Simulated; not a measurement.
# TiSe2: response to strain, part 2 of 2

Aim: deform TiSe2 (equal xy, yz and zx engineering shear strains of -3 %) and compute stress, forces and field gradients with LAPW, PAW and all-electron datasets made for the crystal.

DFT PBEsol; a database cell (COD). «Crystal datasets» are all-electron PAW datasets made for this crystal.

## 5. Datasets made for this crystal

A COD entry behind a cell of this session may itself be a prediction, so a difference from it is no test against experiment.

Contents of input.yaml:

```yaml
crystal:
  lattice:
    - [3.5360018066, -0.0530400271, -0.0530400271]
    - [-1.8139349142, 3.0887874059, -0.0194139973]
    - [-0.09006, -0.09006, 6.004]
  atoms:
    - { symbol: Ti, position: [0.0, 0.0, 0.0] }
    - { symbol: Se, position: [0.3333333333, 0.6666666667, 0.2552] }
    - { symbol: Se, position: [0.6666666667, 0.3333333333, 0.7448] }
kpoints:
  mp_grid: { grid: [12, 12, 6] }
scf:
  occupations: { method: fermi_dirac, width: 0.03 }
hamiltonian:
  xc: pbesol
  pseudopotentials: { kind: all_electron, datasets: crystal }
output:
  forces: true
  stress: true
  eigenvalues: true
  efg: { contact_densities: true }
```

On the command line:

```console
dft run input.yaml --threads 1 --pin off --max-ram 6144MiB --backend cpu --events-out ev --progress --plain --runs-dir out
```

What it wrote:

```text
hamiltonian.pseudopotentials.datasets: crystal makes datasets for this crystal and solves the spheres of its atoms anew in each pass: cutoff 220.0 eV, the density's 1100.0 eV; for an error of 0.50 meV an atom under PBE, 1.5 meV for the cell; an energy difference from a run of another recipe may be off by several times the error for the cell, under r2SCAN by more, where some 0.1 meV an atom stays at smaller errors; Ti in spheres of 1.376 Å, 4 of its electrons in bands, 8 on its site; Se in spheres of 1.138 Å, 6 of its electrons in bands, 10 on its site; only band paths and densities of states list, in semicore columns, the levels of the semicore shells that are solved separately: 3s of Ti, 3p of Ti, 3d of Se
Engine: dft
Pseudopotentials: kind: all_electron
Pseudopotential: Ti, paw, valence charge 12, recommended cutoff 220 eV (normal), Koelling and Harmon's equation, gaussian nucleus
Pseudopotential: Se, paw, valence charge 16, recommended cutoff 220 eV (normal), Koelling and Harmon's equation, gaussian nucleus
Functional definition: PBEsol
  exchange = pbesol_x
  correlation = pbesol_c
Crystal: 3 atoms, lattice volume = 64.968 Å³
Basis set: ecut = 220 eV, 499 PW (Γ), exchange–correlation on 40×40×72 points (8 copies of the dense FFT grid, shifted against one another)
Bands: 12, of which v1, the nominal top of the filled ones, is band 8 counted from 1 (7 counted from 0)
Symmetry: 2 space group operations
Space group: P-1 (ITA 2), of the structure as read, at distance tolerance 4.0e-5 Å
k-points: 436 of 864
Non-local potential: Ti, projectors of the file, l = 0: 1, l = 1: 1, l = 2: 2
Non-local potential: Se, projectors of the file, l = 0: 1, l = 1: 1
PAW form: soft (Blöchl's): semilocal exchange-correlation on the pseudo side does not see the compensation charge
PAW one-centre angular grid: Ti, 590 points (default); XC on its mesh's 1951 points in the sphere
PAW one-centre angular grid: Se, 110 points (default); XC on its mesh's 1839 points in the sphere
Initial density: superposition of atomic densities (neutral atoms: chi_scale 0, normalization atom)
Initial wavefunctions: pseudopotential atomic-orbital guess
Functional: x = pbesol(κ = 0.804, μ = 0.12345679012345678), c = pbesol(β = 0.046)
iter 1 solved again at ethr=1.24e-2 eV; its pass at ethr=1.00e-1 eV (dr2=1.98e0 eV) is discarded
SCF iter   1: F=—  HF=-155373.011097 eV  |F-HF|=—  |Δ(HF+E_count)|=         —  Δρ=5.05e-2  dr2=2.05e0  ethr=1.24e-2  ⟨swp⟩=2.1  Hψ=28777  notcnv=0
preconditioner: auto → Kerker (q_TF=auto, 2.160 Å⁻¹)  [metal: Δε(μ)=0.021 eV  Ē_g=7.351 eV  σ=0.030 eV  W_gap=0.17  n_scr=10 (ndim 8)  ℏωp=18.4 eV  f_vac=0.000  D(μ)=0.29/eV (n_scr^D=0)]
SCF iter   2: F=—  HF=-155372.728775 eV  |F-HF|=—  |Δ(HF+E_count)|=   2.82e-1  Δρ=2.57e-2  dr2=1.27e0  ethr=1.24e-2  ⟨swp⟩=3.3  Hψ=12738  notcnv=0
SCF iter   3: F=—  HF=-155372.636950 eV  |F-HF|=—  |Δ(HF+E_count)|=   9.18e-2  Δρ=1.33e-2  dr2=2.82e-1  ethr=7.94e-3  ⟨swp⟩=2.0  Hψ=10467  notcnv=0
SCF iter   4: F=—  HF=-155372.584918 eV  |F-HF|=—  |Δ(HF+E_count)|=   5.20e-2  Δρ=5.82e-3  dr2=3.22e-2  ethr=1.76e-3  ⟨swp⟩=3.3  Hψ=16529  notcnv=0  defer=15
SCF iter   5: F=—  HF=-155372.583424 eV  |F-HF|=—  |Δ(HF+E_count)|=   1.49e-3  Δρ=2.38e-3  dr2=1.51e-2  ethr=2.01e-4  ⟨swp⟩=3.1  Hψ=11202  notcnv=0  defer=19
SCF iter   6: F=—  HF=-155372.584933 eV  |F-HF|=—  |Δ(HF+E_count)|=   1.51e-3  Δρ=1.95e-3  dr2=7.76e-3  ethr=9.42e-5  ⟨swp⟩=2.1  Hψ=10326  notcnv=0  defer=12
SCF iter   7: F=—  HF=-155372.584308 eV  |F-HF|=—  |Δ(HF+E_count)|=   6.25e-4  Δρ=6.82e-4  dr2=1.11e-3  ethr=4.85e-5  ⟨swp⟩=2.0  Hψ=12074  notcnv=0  defer=19
iter 8 solved again at ethr=7.01e-8 eV; its pass at ethr=6.92e-6 eV (dr2=1.12e-5 eV) is discarded
SCF iter   8: F=—  HF=-155372.584279 eV  |F-HF|=—  |Δ(HF+E_count)|=   2.86e-5  Δρ=1.10e-4  dr2=1.04e-5  ethr=7.01e-8  ⟨swp⟩=4.0  Hψ=23642  notcnv=0  defer=8
SCF iter   9: F=—  HF=-155372.584281 eV  |F-HF|=—  |Δ(HF+E_count)|=   2.47e-6  Δρ=3.48e-5  dr2=1.26e-6  ethr=6.51e-8  ⟨swp⟩=2.0  Hψ=8839  notcnv=0  defer=2
SCF iter  10: F=—  HF=-155372.584282 eV  |F-HF|=—  |Δ(HF+E_count)|=   6.08e-7  Δρ=1.09e-5  dr2=1.50e-7  ethr=7.90e-9  ⟨swp⟩=3.0  Hψ=11260  notcnv=0  defer=2
SCF iter  11: F=-155372.584282 eV  HF=-155372.584282 eV  |F-HF|=6.40e-10  |Δ(HF+E_count)|=   1.73e-8  Δρ=3.15e-6  dr2=8.51e-9  ethr=9.38e-10  ⟨swp⟩=3.0  Hψ=10683  notcnv=0  defer=1
SCF 1 converged in 11 iterations: F = -155372.584274 eV  dr2 = 8.51e-9
  Residual-converged pass: ⟨swp⟩=4.5  Hψ=16034  notcnv=0  max |occ|·‖R‖ = 6.5e-6 eV (tolerance 6.5e-6 eV)  dr2=1.01e-8  dr2_onsite=2.91e-9  max |Δocc| = 2.4e-9
SCF converged after 11 iterations
Free energy (F): -155372.584274 eV
Harris-Foulkes:  -155372.584274 eV  (|F-HF|=6.40e-10)
Internal energy: -155372.581871 eV  (E = F + TS)
E sigma→0 (E₀):  -155372.583072 eV
Entropy (-TS):   -0.002403 eV (-0.801 meV/atom)
Past the cutoff: the bands carry plane waves up to 1.75 times it, of which those up to 1.5 times it add -0.000520 eV an atom, each by itself; the spheres take 0.000146 eV an atom off the energy for waves past 1.75 times it
By the cutoff:   a pressure is off by up to 0.006 GPa (1.2 times the spheres' own share and the shells' term, over an atom's volume, and 0.004 GPa: a bound that held against runs at twice the plane waves)
Past the cutoffs: a stress includes 0.0023 GPa for waves and charges beyond them, in addition to the slope of what the spheres take
In the spheres:  the bands' charges fall short by 2.6e-7 e at most (sound up to 1e-3), those of shells solved beside the bands by 4.2e-7 e (sound up to 5e-4)
Fermi energy:    10.092508 eV
--- Per-component energies (eV) ---
  The terms above E_closure are by the made datasets' own strengths, without shells solved beside the bands.
--- Forces (eV/Å), atoms counted from 1 ---
  atom   1  Ti     0.00000000     0.00000000     0.00000000
  atom   2  Se     0.15451287     0.23603417    -0.07769139
  atom   3  Se    -0.15451287    -0.23603417     0.07769139
  max |Σ_I F_I| component: 0.00e0 eV/Å
--- Stress (GPa, compression-positive) ---
       -3.204795       0.815698       1.371571
        0.815698      -2.042018       2.050284
        1.371571       2.050284      -1.195749
  P = ⅓ Tr σ = -2.1475 GPa (-21.475 kbar)
  It holds what live shells' own plane waves past their cutoff add
--- PAW observables at the nuclei: V_zz in 10²¹ V/m², potentials from the cell's mean, atoms counted from 1 ---
  atom   1  Ti V_zz =    -2.760863   η = 0.4236   by run symmetry: allowed
            electrostatic potential = -2525.003296 V   contact ρ = 56685.376230 e/Å³
  atom   2  Se V_zz =    -3.242181   η = 0.6966   by run symmetry: allowed
            electrostatic potential = -4709.440839 V   contact ρ = 262469.645871 e/Å³
  atom   3  Se V_zz =    -3.242181   η = 0.6966   by run symmetry: allowed
            electrostatic potential = -4709.440839 V   contact ρ = 262469.645871 e/Å³
--- Band table (eV; the first three rows and the last of 436) ---
  k-point 0: bands = ["-3.8763", "-2.4284", "4.7076", "7.6693", "7.9241", "10.2990", "10.4543", "10.4790", "10.6305", "10.7074"]
  k-point 1: bands = ["-3.8095", "-2.5429", "4.9720", "7.6860", "7.9343", "9.5088", "10.4088", "10.4547", "10.6178", "10.6586"]
  k-point 2: bands = ["-3.6296", "-2.8139", "5.6723", "7.7206", "7.9553", "8.3183", "10.2788", "10.4462", "10.5549", "10.6247"]
  k-point 435: bands = ["-2.4023", "-2.1603", "4.8019", "5.5029", "7.4362", "7.7546", "8.8242", "9.3000", "9.8739", "11.4101"]
```

Run time: 36 s. Hardware: 1 thread of Intel Xeon 6975P-C (Granite Rapids), shared host; peak memory 1.2 GiB.

Read from it: pressure -2.15 GPa; no gap; largest force 0.293 eV/Å; Vzz Ti1 -2.76 (η = 0.42), Se2 -3.24 (η = 0.70) (10²¹ V/m²).

## 6. Stress and forces compared

Stress (GPa, compression positive):

```csv
method,xx,yy,zz,yz,xz,xy
LAPW,-3.20,-2.04,-1.19,2.05,1.37,0.82
PAW,-3.20,-2.03,-1.19,2.05,1.37,0.82
crystal datasets,-3.20,-2.04,-1.20,2.05,1.37,0.82
```

Forces (eV/Å):

```csv
atom,LAPW x,LAPW y,LAPW z,PAW x,PAW y,PAW z,crystal datasets x,crystal datasets y,crystal datasets z
Ti1,0.000,0.000,0.000,0.000,0.000,0.000,0.000,0.000,0.000
Se2,0.155,0.236,-0.078,0.155,0.236,-0.078,0.155,0.236,-0.078
Se3,-0.155,-0.236,0.078,-0.155,-0.236,0.078,-0.155,-0.236,0.078
```

| method | pressure (GPa) | largest force (eV/Å) | Vzz Ti1 (10²¹ V/m²) | Vzz Se2 (10²¹ V/m²) | SCF cycles, all passes |
| --- | --- | --- | --- | --- | --- |
| LAPW | -2.14 | 0.293 | – | – | 8 |
| PAW | -2.14 | 0.293 | -2.78 | -3.19 | 6 |
| crystal datasets | -2.15 | 0.293 | -2.76 | -3.24 | 11 |

## 7. Outcome

The summary covers parts 1 to 2.

```
                                 quantity                                              value
                                 pressure  LAPW -2.14, PAW -2.14, crystal datasets -2.15 GPa
largest shear or deviatoric stress (LAPW)                                           2.05 GPa
```

What this shows: The largest part of the stress beyond the pressure is 2.05 GPa in size, in the yz component; the atoms are carried along and not relaxed. No run of the undeformed cell stands beside it, so the pressure holds what the given cell had before the change. PAW: stress within 0.01 GPa of LAPW, forces within 1 meV/Å. Crystal datasets: stress within 0.01 GPa of LAPW, forces within 1 meV/Å.
